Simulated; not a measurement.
# SiO2: the cost of one run

Method: DFT LDA, scalar-relativistic, plane waves, PAW.

## 1. Starting point

It takes space group P3_221 (No. 154, trigonal). Conventional cell: a = 4.916 Å, b = 4.916 Å, c = 5.408 Å, α = 90.00°, β = 90.00°, γ = 120.00°. Si (site symmetry 2) is surrounded by 4 O at 1.61 Å. O (site symmetry 1) has 2 Si at 1.61 Å as nearest neighbours.

Coordinates:

```xyz
9
Lattice="4.9164 0.0000 0.0000 -2.4582 4.2577 0.0000 0.0000 0.0000 5.4084" Properties=species:S:1:pos:R:3 pbc="T T T"
Si    2.3094    0.0000    3.6056
Si   -1.1547    2.0000    1.8028
Si    1.3035    2.2577    0.0000
O     1.3754    1.1393    4.2487
O     3.2420    0.6215    2.4459
O     2.7571    2.4970    0.6431
O     0.2990    1.7607    1.1597
O    -1.0828    3.1184    2.9625
O     0.7839    3.6362    4.7653
```

The structure rests on an entry of the Crystallography Open Database; cell or positions may have been set otherwise for this series.

## 2. Relaxing cell and atoms: SiO2, no spin

input.yaml

```yaml
crystal:
  lattice:
    - [4.91636, 0.0, 0.0]
    - [-2.45818, 4.2576926541, 0.0]
    - [0.0, 0.0, 5.4084]
  atoms:
    - { symbol: Si, position: [0.46973, 0.0, 0.6666666667] }
    - { symbol: Si, position: [0.0, 0.46973, 0.3333333333] }
    - { symbol: Si, position: [0.53027, 0.53027, 0.0] }
    - { symbol: O, position: [0.41354, 0.26758, 0.78558] }
    - { symbol: O, position: [0.73242, 0.14596, 0.4522466667] }
    - { symbol: O, position: [0.85404, 0.58646, 0.1189133333] }
    - { symbol: O, position: [0.26758, 0.41354, 0.21442] }
    - { symbol: O, position: [0.14596, 0.73242, 0.5477533333] }
    - { symbol: O, position: [0.58646, 0.85404, 0.8810866667] }
scf:
  occupations: { method: fixed }
output:
  forces: true
  stress: true
  eigenvalues: true
  write_density: true
  write_potential: true
  elf: true
  volumetric_format: npy
kpoints:
  mp_grid: { grid: [5, 5, 4] }
hamiltonian:
  xc: lda
relax:
  f_tol: 0.003
  max_steps: 80
  cell: { stress_tol: 0.03 }
```

Started as:

```
dft run input.yaml --threads 4 --pin off --max-ram 16384MiB --backend cpu --events-out ev --progress --plain --runs-dir out
```

Q: Estimate wall time and peak memory on 4 threads of Intel Xeon Platinum 8488C (Sapphire Rapids), shared host.

About 12 s, with a peak of 0.45 GiB.
